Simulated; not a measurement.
The system is MnGaGe.

```
CELL_PARAMETERS angstrom
3.94596 0.00000 0.00000
0.00000 3.94596 0.00000
0.00000 0.00000 5.91088
ATOMIC_POSITIONS crystal
Ge 0.50000 0.00000 0.71905
Ge 0.00000 0.50000 0.28095
Ga 0.50000 0.00000 0.29623
Ga 0.00000 0.50000 0.70377
Mn 0.50000 0.50000 0.00000
Mn 0.00000 0.00000 0.00000
```

The cell is a database's computed one.

| Property | Result |
| --- | --- |
| Program | unnamed code |
| Task | relaxation of cell and atoms |
| Functional | PBEsol |
| Dispersion | D4 |
| Potentials or basis | built-in PAW |
| Cutoff | 420 eV (not typed: the program's choice for these potentials) |
| k mesh | 7 × 7 × 5 |
| Occupations | fermi-dirac, width 0.05 eV |
| Spin | collinear spin, ferromagnetic start |
| Starting moments | [0.0, 0.0, 0.0, 0.0, 4.0, 4.0] μB |

At the start: volume 15.34 Å³/atom.

Problem. How do energy, volume and symmetry change on relaxing?

Solution. It ends after 6 steps and the volume is 14.13 Å³/atom (-7.9 %); space group P4/nmm (No. 129, to 0.05 Å); moment 3.37 μB per cell.

The path:
| step | energy change (eV) | largest force (eV/Å) | volume (Å³) |
| --- | --- | --- | --- |
| 1 | 0.0000 | 0.3115 | 92.04 |
| 2 | -0.2095 | 0.3617 | 85.57 |
| 3 | -0.2358 | 0.1329 | 84.14 |
| 4 | -0.2394 | 0.0069 | 84.87 |
| 5 | -0.2395 | 0.0011 | 84.78 |
| 6 | -0.2375 | 0.0010 | 84.78 |

Final structure:
```yaml
crystal:
  lattice:
    - [3.85121, 0.00000, 0.00000]
    - [0.00000, 3.85121, 0.00000]
    - [0.00000, 0.00000, 5.71584]
  atoms:
    - { symbol: Ge, position: [0.50000, 0.00000, 0.72341] }
    - { symbol: Ge, position: [0.00000, 0.50000, 0.27659] }
    - { symbol: Ga, position: [0.50000, 0.00000, 0.29332] }
    - { symbol: Ga, position: [0.00000, 0.50000, 0.70668] }
    - { symbol: Mn, position: [0.50000, 0.50000, 0.00000] }
    - { symbol: Mn, position: [0.00000, 0.00000, 0.00000] }
```

Caveat: the plane-wave basis is chosen anew once the cell has moved, so the energies of steps on either side of that aren't comparable; pairwise dispersion overbinds metals, which lowers pressure and volume; the PAW data sets come from PBE, with cores solved anew for the run's functional, which leaves a small shift of forces and pressure.

Timing: the PBEsol+D4 cell relaxation behind this (6 atoms in its input) needed 61 s on 2 threads of Intel Xeon Platinum 8488C (Sapphire Rapids), with a peak memory of 0.66 GiB. Launch command: `dft run input.yaml --threads 2 --pin off --max-ram 5632MiB --backend cpu --events-out ev --progress --plain --runs-dir out`. The host was shared, so the time is rough. The program was a development build.
